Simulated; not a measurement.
# GaSe: an axial (c/a) deformation path

One table from this session's results is given with a row withheld; the runs are named, their logs left out.

Method: DFT LDA, scalar-relativistic, plane waves, PAW.

**Starting point**

It takes space group R3m (No. 160, trigonal). Conventional cell: a = 3.774 Å, b = 3.774 Å, c = 26.114 Å, α = 90.00°, β = 90.00°, γ = 120.00°. Ga (site symmetry 3m) is surrounded by 1 Ga at 2.44 Å and 3 Se at 2.47 Å. Se (site symmetry 3m) has 3 Ga at 2.47 Å as nearest neighbours.

Coordinates:

```
CELL_PARAMETERS angstrom
1.88709 1.08951 8.70470
-1.88709 1.08951 8.70470
0.00000 -2.17902 8.70470
ATOMIC_POSITIONS crystal
Ga 0.95319 0.95319 0.95319
Ga 0.04646 0.04646 0.04646
Se 0.24233 0.24233 0.24233
Se 0.42403 0.42403 0.42403
```

Source of the structure: the Materials Project (structure only).

Set-up of the first run:

input.yaml

```yaml
crystal:
  lattice:
    - [1.8870902652, 1.0895120726, 8.7046986292]
    - [-1.8870902652, 1.0895120726, 8.7046986292]
    - [0.0, -2.1790241452, 8.7046986292]
  atoms:
    - { symbol: Ga, position: [0.95318656, 0.95318656, 0.95318656] }
    - { symbol: Ga, position: [0.04646048, 0.04646048, 0.04646048] }
    - { symbol: Se, position: [0.24232763, 0.24232763, 0.24232763] }
    - { symbol: Se, position: [0.42402533, 0.42402533, 0.42402533] }
basis:
  ecutwfc: 420
kpoints:
  mp_grid: { grid: [6, 6, 6] }
hamiltonian:
  xc: lda
scf:
  occupations: { method: gaussian, width: 0.1 }
output:
  forces: true
  stress: true
  eigenvalues: true
```

Steps of the session up to this table: Quick check of gap, pressure and forces; At ρ = 0.850; Point ρ = 1.200; ρ = 0.920; ρ = 1.100.

One table of the session follows, with a row left open; its other results are not shown here.

It belongs to the step «The scan collected». 

| ρ | ΔE (meV/atom) | pressure (GPa) | gap on the mesh (eV) |
| --- | --- | --- | --- |
| 0.850 | 131.4 | -2.0 | 0.19 |
| 0.920 | ? | ? | ? |
| 1.000 | 0.0 | -2.3 | 1.15 |
| 1.100 | 31.6 | -1.5 | 1.86 |
| 1.200 | 123.6 | -0.4 | 1.51 |

Q: Estimate the row for ρ = 0.920 from the others.

Worked estimate for «ΔE (meV/atom)». A straight line through the neighbours (0.850, 131.4) and (1.000, 0.0) gives 131.4 + (0.0 − 131.4) × (0.920 − 0.850) / (1.000 − 0.850) = 70.1; a parabola fitted to 3 rows on both sides gives 43.4.

**Answer.** ΔE (meV/atom): 35.8; pressure (GPa): -2.4; gap on the mesh (eV): 0.57. In «ΔE (meV/atom)» the line misses by +34.3 and the parabola by +7.6.

Time and hardware: 5 of the runs behind this (LDA single point; inputs of 4 atoms) needed 8.8 to 22 s of wall time each (median 20 s), on one thread of Arm Neoverse V2 (where recorded). Some hosts were shared, so the times are rough. The program was a development build.
